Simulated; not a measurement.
**Property card for TlAg$_{3}$Te$_{2}$**

All numbers below come from DFT PBE, scalar-relativistic, plane waves, PAW.

Cutoff 420 eV; k points 12×12×8 on the computed 6-atom cell (Γ-centred); Gaussian smearing, width 0.10 eV; no spin polarisation.

The structure is relaxed at this level of theory with its symmetry kept. Whether it is the stable form of this composition wasn't checked.

```
CELL_PARAMETERS angstrom
1.70073 -9.13332 0.00000
1.70073 9.13332 0.00000
0.00000 0.00000 4.92135
ATOMIC_POSITIONS crystal
Tl 0.00000 0.00000 0.00000
Ag 0.50000 0.50000 0.50000
Ag 0.31438 0.68562 0.00000
Ag 0.68562 0.31438 0.00000
Te 0.14361 0.85639 0.50000
Te 0.85639 0.14361 0.50000
```

**Question.** Formation energy from the elements' standard states (uncorrected)?

**Answer.** +0.107 eV/atom.

**Question.** Density of states at the Fermi level?

**Answer.** 1.53 states/eV per cell.

**Question.** Löwdin character within 0.5 eV of the Fermi level?

**Answer.** Te 5p 48 %, Tl 6p 20 %, Ag 5s 13 %, Ag 4d 7 %, unprojected 5 %.

**Question.** Bader charges (e)?

**Answer.** Tl (1 in the cell) 0.22, Ag (1 in the cell) 0.04, Ag (2 in the cell) 0.10, Te (2 in the cell) -0.23.

Spin-orbit coupling is left out, which matters for the bands of heavy elements.

Run times: 4 timed runs behind this took 4.6 s to 7.2 min of wall time each, on one thread (processor not recorded). For example: PBE single point, 7.2 min. The program was a development build.
